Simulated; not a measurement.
## GaN with Mg replacing Ga — gradients around a point defect

Defect: Mg replacing Ga, cell charge -1, 48 atoms; a supercell of GaN (wurtzite type, P6_3mc) built from a COD entry, with the ions relaxed around the defect (PBE).

```
Mg Ga N
1.0
     6.36000    0.00000    0.00000
    -4.77000    8.26188    0.00000
     0.00000    0.00000   10.33200
Mg Ga N
1 23 24
Direct
  0.16723 0.22317 0.00141
  0.16653 0.22211 0.50201
  0.16753 0.55456 0.00125
  0.16624 0.55555 0.50206
  0.17004 0.89165 0.00098
  0.16687 0.88887 0.50210
  0.66401 0.21874 0.00030
  0.66667 0.22215 0.50223
  0.66580 0.55619 0.00094
  0.66737 0.55582 0.50206
  0.66586 0.88993 0.00044
  0.66615 0.88853 0.50219
  0.33247 0.11225 0.25193
  0.33426 0.11096 0.75393
  0.33217 0.44271 0.25211
  0.33409 0.44538 0.75343
  0.33324 0.77774 0.25109
  0.33272 0.77745 0.75333
  0.83569 0.11197 0.25173
  0.83192 0.11067 0.75397
  0.83282 0.44381 0.25060
  0.83313 0.44406 0.75287
  0.83356 0.77803 0.25088
  0.83370 0.77785 0.75293
  0.16675 0.22238 0.19774
  0.16658 0.22226 0.69059
  0.16672 0.55545 0.19085
  0.16581 0.55575 0.68980
  0.16709 0.88908 0.19075
  0.16631 0.88829 0.68983
  0.66631 0.22170 0.19066
  0.66735 0.22301 0.68945
  0.66685 0.55582 0.19060
  0.66810 0.55596 0.68991
  0.66618 0.88866 0.19037
  0.66566 0.88772 0.69005
  0.33384 0.11060 0.44158
  0.33773 0.10777 0.93837
  0.33431 0.44556 0.44177
  0.34088 0.45374 0.93813
  0.33302 0.77754 0.44001
  0.33011 0.77589 0.94112
  0.83186 0.11031 0.44152
  0.82296 0.10673 0.93849
  0.83323 0.44439 0.43966
  0.83276 0.44395 0.94109
  0.83360 0.77797 0.43992
  0.83596 0.77932 0.94097
```

Sites (sets of like atoms) are named by element and the number of their first atom in this list.

The defect sits at fractional position (0.1672, 0.2232, 0.0014).

All values are calculated (DFT, PBE, plane waves and PAW (field gradients read without the response of the frozen cores, which leaves them typically 4 to 6 % off), scalar-relativistic, 420 eV cutoff, Γ-centred 4×3×3 k-points, Fermi–Dirac smearing 0.01 eV, cell charge -1), not measured.

C_Q = eQV_zz/h, which is 24.18 MHz for Q = 1 b and V_zz = 10²¹ V/m²; η = (V_xx − V_yy)/V_zz.

Moments used: Q(25Mg) = 199.4 mb; Q(14N) = 20.44 mb; Q(69Ga) = 171.0 mb.

Task: What gradients do the nuclei at and around the defect feel?

Result: The run is not spin-polarised.

| site | atoms alike | distance (Å) | V_zz (10²¹ V/m²) | η | C_Q (MHz) |
| --- | --- | --- | --- | --- | --- |
| Mg | 1 | 0.00 | 0.37 | 0.05 | 1.76 |
| N38 | 1 | 2.00 | -4.27 | 0.13 | -2.11 |
| N44 | 1 | 2.00 | -4.27 | 0.09 | -2.11 |
| N40 | 1 | 2.01 | -4.18 | 0.05 | -2.06 |
| N25 | 1 | 2.03 | -4.01 | 0.02 | -1.98 |
| Ga16 | 1 | 3.15 | -2.47 | 0.11 | -10.2 |
| Ga20 | 1 | 3.15 | -2.73 | 0.14 | -11.3 |
| Ga14 | 1 | 3.15 | -2.72 | 0.13 | -11.2 |
| Ga3 | 1 | 3.16 | -2.46 | 0.91 | -10.2 |
| Ga6 | 1 | 6.06 | -0.42 | 0.65 | -1.72 |
| N41 | 1 | 6.64 | 0.059 | 0.43 | 0.029 |

The nearest sites are listed, then the nearest (where missing) and the farthest of each element: 11 of 48 sites, with |V_zz| up to 3.62 on the others.

In the pure host the sites of Ga and N aren't cubic and carry a gradient already, which isn't given here, so their values aren't the defect's effect alone.

The impurity has 4 N at 2.00–2.03 Å; also 1 N at 3.21 Å.

The defect repeats with the cell of 48 atoms, so it feels its images. Ga6 and N41 lie about as near to a second image as to the first, so V_zz and η there (zeros too) aren't those beside a lone defect. The shape of the repeated cell lowers the symmetry of the defect's site from 3m to 1, so η and the spread among like neighbours partly reflect the cell. A uniform background compensates the cell's charge. The cell keeps the host's lattice, and with the defect in it the PBE pressure is 7 GPa (in a charged cell this depends on the convention for the mean potential). Where η is near 1 the sign of V_zz means little.

The run behind this (48 atoms in its input) took 5.7 min of wall time on 4 threads of Intel Xeon 6975P-C (Granite Rapids), with a peak memory of 4.7 GiB. Command: `dft run input.yaml --threads 4 --pin off --max-ram 8192MiB --backend cpu --events-out ev --progress --plain --runs-dir out`. The machine was shared, so the time is rough. The program was a development build.
